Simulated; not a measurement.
Be-9 NMR of the central transition in BeH4NF3

Cell: a Materials Project structure (computed, not necessarily an observed phase), atoms as given.

Space group Pc (No. 7); a = 5.8305, b = 4.4870, c = 14.2266 Å, β = 113.77°.

| site | Wyckoff | site symmetry | x | y | z |
| --- | --- | --- | --- | --- | --- |
| Be1 | 2a | 1 | 0.9473 | 0.8197 | 0.6776 |
| Be3 | 2a | 1 | 0.0348 | 0.3183 | 0.8175 |
| H5 | 2a | 1 | 0.5666 | 0.2684 | 0.6378 |
| H7 | 2a | 1 | 0.3056 | 0.4702 | 0.6191 |
| H9 | 2a | 1 | 0.2981 | 0.0820 | 0.6199 |
| H11 | 2a | 1 | 0.3282 | 0.2720 | 0.5234 |
| H13 | 2a | 1 | 0.4317 | 0.7659 | 0.8604 |
| H15 | 2a | 1 | 0.6983 | 0.5707 | 0.8815 |
| H17 | 2a | 1 | 0.6960 | 0.9595 | 0.8802 |
| H19 | 2a | 1 | 0.6643 | 0.7707 | 0.9761 |
| N21 | 2a | 1 | 0.3745 | 0.2728 | 0.6009 |
| N23 | 2a | 1 | 0.6233 | 0.7659 | 0.8991 |
| F25 | 2a | 1 | 0.9535 | 0.1683 | 0.7059 |
| F27 | 2a | 1 | 0.6866 | 0.7436 | 0.6049 |
| F29 | 2a | 1 | 0.1616 | 0.7729 | 0.6399 |
| F31 | 2a | 1 | 0.0328 | 0.6660 | 0.7890 |
| F33 | 2a | 1 | 0.2907 | 0.2391 | 0.8937 |
| F35 | 2a | 1 | 0.8151 | 0.2685 | 0.8520 |

One atom of each set is listed.

Computed with an electronic-structure code: DFT, r2SCAN, plane waves and PAW, scalar-relativistic, 500 eV cutoff, Γ-centred 4×5×2 k-points, Fermi–Dirac smearing 0.02 eV.

Be-9 has I = 3/2 and Q = 52.88 mb (Pyykkö 2018); at 11.7 T its Larmor frequency is ν₀ = 70.0 MHz. Only the quadrupole interaction is simulated: positions count from each site's isotropic chemical shift, and J coupling is left out, as are shift anisotropy and dipolar coupling, which fast spinning averages.

**Question.** What does the Be-9 spectrum (fast magic-angle spinning) show for each site?

**Answer.** 

```
site         first shell  C_Q (MHz)     η  P_Q (MHz)  δ_QIS (ppm)  breadth (kHz)
 Be1  4 F at 1.49–1.61 Å     -0.578  0.57      0.609        -1.89          0.307
 Be3  4 F at 1.49–1.61 Å     -0.573  0.60      0.606        -1.87          0.304
```

δ_QIS = −(ν_Q²/30ν₀²)[I(I+1) − 3/4](1 + η²/3) × 10⁶ ppm with ν_Q = 3|C_Q|/[2I(2I−1)]; it falls as 1/B₀² in ppm, and the breadth as 1/B₀ in kHz.

The largest force is 0.5 eV/Å, so the atoms aren't at the calculated equilibrium and relaxing them would move these values.

A run of the calculation behind this (36 atoms in its input) took 3.7 min of wall time on one thread of Arm Neoverse V1. Command: `dft run input.yaml --threads 1 --pin off --max-ram 2560MiB --backend cpu --events-out ev --progress --plain --runs-dir out`. The host was shared, so the time is rough. The program was a development build.
